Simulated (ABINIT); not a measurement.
# NbRu (C2/m) in ABINIT: phonons with PBEsol

Aim: the phonons of NbRu with PBEsol.

Everything below comes from runs of ABINIT 10.8.3 (patched build). Logs are shortened: lines on timing, memory, paths and dates and some standing lists are left out, and cuts for length are marked. The log counts tension as positive stress, the text compression.

## Step 1: The undisturbed crystal

The structure is monoclinic, space group C2/m (No. 12). The conventional cell has a = 4.658 Å, b = 3.274 Å, c = 4.237 Å, α = 90.00°, β = 90.20°, γ = 90.00°. Around Ru (site symmetry 2/m) lie 4 Nb at 2.68 Å and 4 Ru at 2.85 Å. Nb (site symmetry 2/m) has 4 Ru at 2.68 Å and 4 Nb at 2.85 Å as nearest neighbours.

The cell comes from a database or a generator and needn't be the stable form of this composition.

## Step 2: Phonons, PBEsol (cell relaxed at zero pressure by an earlier run)

run.abi reads:

```
# Datasets
ndtset 2

# Pseudopotentials
pp_dirpath "./"
pseudos "Ru.upf, Nb.upf"

# Structure
acell 5.2297644481 5.2297644481 8.1308433998
rprim
     0.8227706169    -0.5683718956     0.0013784890
     0.8227706169     0.5683718956     0.0013784890
    -0.0016787092     0.0000000000     0.9999985910
ntypat 2
znucl 44 41
natom 2
typat 1 2
chkprim 0
chksymtnons 0
tolsym 1.0e-6
xred
            1/2            1/2            1/2
            0.0            0.0            0.0

# Plane-wave basis
ecut 42.0
ecutsm 0.5

# k points
ngkpt 12 12 8
nshiftk 1
shiftk 0.0 0.0 0.0

# Exchange and correlation
ixc -116133

# Bands and occupations
nband 23
occopt 3
tsmear 0.00367493

# SCF cycle
nstep 80

# Output
prteig 0
prtebands 0
prtwf 0
prtden 0
prtpot 0

# Dataset 1: ground state
kptopt1 1
tolvrs1 1.0e-15
prtwf1 1
tolwfr1 1.0e-14
nbdbuf1 4
nline1 6

# Dataset 2: response at q = 0 to atomic displacements
rfphon2 1
rfatpol2 1 2
rfdir2 1 1 1
getwfk2 1
kptopt2 2
nqpt2 1
qpt2 0.0 0.0 0.0
tolvrs2 1.0e-8
```

mrgddb.in reads:

```
merged_DDB
NbRu
2
runo_DS1_DDB
runo_DS2_DDB
```

anaddb.abi reads:

```
ddb_filepath "merged_DDB"
output_file "anaddb.abo"
outdata_prefix "ana"
asr 1
chneut 0
dipdip 0
dieflag 0
enunit 0
eivec 1
nph1l 1
qph1l 0.0 0.0 0.0 1.0
```

Potentials or basis: PseudoDojo NC SR PBEsol v0.4.1 standard.

The run is started by

```bash
mpirun --bind-to none -np 4 abinit run.abi > log 2>&1
mrgddb < mrgddb.in > mrgddb.log 2>&1
anaddb anaddb.abi > anaddb.log 2>&1
```

run.abo:

```text
.Version 10.8.3 of ABINIT
 DATASET    1 : space group C2/m (# 12); Bravais mC (1-face-center monocl.)
================================================================================
 Values of the parameters that define the memory need for DATASET  1.
     intxc =       0    ionmov =       0      iscf =       7    lmnmax =       6
     lnmax =       6     mgfft =      48  mpssoang =       3    mqgrid =    3001
     natom =       2  nloc_mem =       1    nspden =       1   nspinor =       1
    nsppol =       1      nsym =       4    n1xccc =    2501    ntypat =       2
    occopt =       3   xclevel =       2
       mpw =        2733          nfft =       49152          nkpt =         320
================================================================================
================================================================================

 DATASET    2 : space group C2/m (# 12); Bravais mC (1-face-center monocl.)
================================================================================
 Values of the parameters that define the memory need for DATASET  2 (RF).
     intxc =       0      iscf =       7    lmnmax =       6     lnmax =       6
     mgfft =      48  mpssoang =       3    mqgrid =    3001     natom =       2
  nloc_mem =       1    nspden =       1   nspinor =       1    nsppol =       1
      nsym =       4    n1xccc =    2501    ntypat =       2    occopt =       3
   xclevel =       2
      nfft =       49152          nkpt =         580
================================================================================
================================================================================

--------------------------------------------------------------------------------
------------- Echo of variables that govern the present computation ------------
--------------------------------------------------------------------------------
 -outvars: echo values of preprocessed input variables --------
            acell      5.2297644481E+00  5.2297644481E+00  8.1308433998E+00 Bohr
              amu      1.01070000E+02  9.29063800E+01
          chkprim           0
      chksymtnons           0
             ecut      4.20000000E+01 Hartree
           ecutsm      5.00000000E-01 Hartree
           getwfk1          0
           getwfk2          1
                       outvar_i_n : Printing only first  50 k-points.
              ixc     -116133
           jdtset        1    2
                       outvar_i_n : Printing only first  50 k-points.
           kptopt1          1
           kptopt2          2
         kptrlatt       12    0    0      0   12    0      0    0    8
          kptrlen      6.27571734E+01
            natom           2
            nband1         23
            nband2         23
           nbdbuf1          4
           nbdbuf2          2
           ndtset           2
[... 347 lines left out ...]
 symkpt : not enough symmetry to change the number of k points.

--------------------------------------------------------------------------------

--------------------------------------------------------------------------------

 dfpt_looppert : total number of electrons, from k and k+q
  fully or partially occupied states are    2.900000E+01 and    2.900000E+01.
 Initialisation of the first-order wave-functions :
  ireadwf=   0
[... 28 lines left out ...]
--------------------------------------------------------------------------------
 Perturbation wavevector (in red.coord.)   0.000000  0.000000  0.000000
 Perturbation : displacement of atom   2   along direction   3
 Found     2 symmetries that leave the perturbation invariant.
 symkpt : the number of k-points, thanks to the symmetries,
 is reduced to   320 .

--------------------------------------------------------------------------------

--------------------------------------------------------------------------------

 dfpt_looppert : total number of electrons, from k and k+q
  fully or partially occupied states are    2.900000E+01 and    2.900000E+01.
 Initialisation of the first-order wave-functions :
  ireadwf=   0
[... 25 lines left out ...]
 2DEtotal=    0.6944917788E+01 Ha. Also 2DEtotal=    0.188980840388E+03 eV
    (2DErelax=   -4.0856044939E+03 Ha. 2DEnonrelax=    4.0925494117E+03 Ha)
    (  non-var. 2DEtotal :    6.9449122956E+00 Ha)

================================================================================

 ---- first-order wavefunction calculations are completed ----

 ==> Compute Derivative Database <==

  Dynamical matrix, in cartesian coordinates,
   if specified in the inputs, asr has been imposed
     j1       j2             matrix element
  dir pert dir pert     real part    imaginary part

   1    1   1    1         0.0265493572         0.0000000000
   1    1   3    1        -0.0001315122         0.0000000000
   1    1   1    2        -0.0265493572         0.0000000000
   1    1   3    2         0.0001315122         0.0000000000
[... 17 lines left out ...]
   3    2   1    1         0.0001315334         0.0000000000
   3    2   3    1        -0.1050475112         0.0000000000
   3    2   1    2        -0.0001315334         0.0000000000
   3    2   3    2         0.1050475112         0.0000000000

  Phonon wavevector (reduced coordinates) :  0.00000  0.00000  0.00000
 Phonon energies in Hartree :
   0.000000E+00  0.000000E+00  0.000000E+00  5.485052E-04  7.010899E-04
   1.091073E-03
 Phonon frequencies in cm-1    :
   0.000000E+00  0.000000E+00  0.000000E+00  1.203830E+02  1.538714E+02
   2.394629E+02

== END DATASET(S) ==============================================================
================================================================================

 -outvars: echo values of variables after computation  --------
            acell      5.2297644481E+00  5.2297644481E+00  8.1308433998E+00 Bohr
           etotal1    -1.6328133749E+02
           etotal2     6.9449177885E+00
            fcart1    -0.0000000000E+00 -0.0000000000E+00 -0.0000000000E+00
                      -0.0000000000E+00 -0.0000000000E+00 -0.0000000000E+00
            fcart2     0.0000000000E+00  0.0000000000E+00  0.0000000000E+00
                       0.0000000000E+00  0.0000000000E+00  0.0000000000E+00
            rprim      8.2277061690E-01 -5.6837189560E-01  1.3784890000E-03
                       8.2277061690E-01  5.6837189560E-01  1.3784890000E-03
                      -1.6787092000E-03  0.0000000000E+00  9.9999859100E-01
           strten1    -2.0919961054E-05 -5.7259507165E-05  6.4186532104E-05
                       0.0000000000E+00 -1.5086543193E-07  0.0000000000E+00
           strten2     0.0000000000E+00  0.0000000000E+00  0.0000000000E+00
                       0.0000000000E+00  0.0000000000E+00  0.0000000000E+00
           xangst      2.2733833234E+00 -3.0184490639E-17  2.1551404135E+00
                       0.0000000000E+00  0.0000000000E+00  0.0000000000E+00
             xred      5.0000000000E-01  5.0000000000E-01  5.0000000000E-01
                       0.0000000000E+00  0.0000000000E+00  0.0000000000E+00
 Calculation completed.
```

anaddb.abo:

```text
.Version 10.8.3 of ANADDB
================================================================================

 -outvars_anaddb: echo values of input variables ----------------------

 Miscellaneous information :
       eivec         1
         asr         1
[... 80 lines left out ...]
 Symmetry characters of vibration mode #   1
       degenerate with vibration modes #   2 to    3
  3.0 -3.0 -1.0  1.0
 Symmetry characters of vibration mode #   4
  1.0 -1.0 -1.0  1.0
 Symmetry characters of vibration mode #   5
  1.0 -1.0  1.0 -1.0
 Symmetry characters of vibration mode #   6
  1.0 -1.0 -1.0  1.0

================================================================================

 anaddb : the run completed successfully.
```

Run time: 9.6 min. Hardware: 4 MPI ranks of Intel Xeon 6975P-C (Granite Rapids), shared host; peak memory 2 GiB.

What came out:

| Quantity | Value |
| --- | --- |
| Free energy | -4443.1115 eV |
| Pressure | 0.1 GPa |
| Band gap on the k mesh | none (metal or under the smearing width) |
| Highest phonon frequency at Γ | 239 cm⁻¹ |

Stress tensor (GPa, compression positive):
```
 0.62  0.00  0.00
 0.00  1.68  0.00
 0.00  0.00 -1.89
```

Phonon frequencies in cm⁻¹ (negative: imaginary):
| q point | frequencies |
| --- | --- |
| (0.000, 0.000, 0.000) | 0 0 0 120 154 239 |
